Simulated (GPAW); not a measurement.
Set up this calculation in GPAW 26.7.0, as an ASE script.

```
Task                : relaxation of cell and atoms
Functional          : PBEsol
Dispersion          : D4
Potentials or basis : PAW data sets generated in the run's folder for this functional
Cutoff              : 600 eV
Basis               : pw
k mesh              : 8 × 8 × 5
Occupations         : fermi-dirac, width 0.05 eV
Spin                : no spin polarisation
Maxiter             : 150
Optimizer           : BFGS
Fmax                : 0.02 eV/Å
Max steps           : 60
Convergence         : density=1e-05 forces=0.0001
```

The system is Hf.

```
Hf
1.0
     3.19670    0.00000    0.00000
    -1.59835    2.76842    0.00000
     0.00000    0.00000    5.05780
Hf
2
Cartesian
  1.5984 0.9228 3.7934
  0.0000 1.8456 1.2645
```

These files were run (other wordings do the same):

run.py

```python
from ase import Atoms
from ase.calculators.mixing import SumCalculator
from ase.filters import FrechetCellFilter
from ase.io import write
from ase.optimize import BFGS
from dftd4.ase import DFTD4
from gpaw import GPAW, PW, setup_paths

setup_paths.insert(0, '.')

atoms = Atoms(['Hf', 'Hf'],
              cell=[[3.1967, 0.0, 0.0],
                    [-1.59835, 2.7684234083, 0.0],
                    [0.0, 0.0, 5.0578]],
              scaled_positions=[[0.6666666667, 0.3333333333, 0.75],
                                [0.3333333333, 0.6666666667, 0.25]],
              pbc=True)

calc = GPAW(mode=PW(600),
            xc='PBEsol',
            kpts={'size': (8, 8, 5), 'gamma': True},
            occupations={'name': 'fermi-dirac', 'width': 0.05},
            nbands=24,
            convergence={'density': 1e-05, 'forces': 0.0001},
            maxiter=150,
            txt='gpaw.txt')
atoms.calc = SumCalculator([calc, DFTD4(method='pbesol')])
opt = BFGS(FrechetCellFilter(atoms), trajectory='relax.traj', logfile='-')
done = opt.run(fmax=0.02, steps=60)
calc.write('gs.gpw')
write('result.traj', atoms)
print('Converged:', done)
print('Cell:', atoms.cell.cellpar().round(4))
print('Volume:', round(atoms.get_volume(), 4))
print(atoms.get_scaled_positions().round(5))
```

Potentials or basis: PAW data sets generated in the run's folder for this functional, pw.

Run with:

```bash
$ gpaw-setup -f PBEsol Hf
$ OMP_NUM_THREADS=1 python run.py
```

It gave:

- Relaxed volume: 21.55 Å³/atom
- Relaxed cell: a = 3.158 Å, b = 3.158 Å, c = 4.991 Å, α = 90.00°, β = 90.00°, γ = 120.00°
- Space group after relaxing (to 0.05 Å): P6_3/mmc (No. 194)
- Energy gained by relaxing: 10.4 meV/atom
- Ionic steps: 3
- Pressure after relaxing: 0.1 GPa
- Band gap on the k mesh: none (metal or under the smearing width)
- Dispersion energy per atom: -0.127 eV

Caveat: the real-space grid changes only in steps as the cell moves; pairwise dispersion overbinds metals, which lowers pressure and volume.

Run time: 72 s on 1 thread of Arm Neoverse V1, on a shared host, peak memory 0.2 GiB.
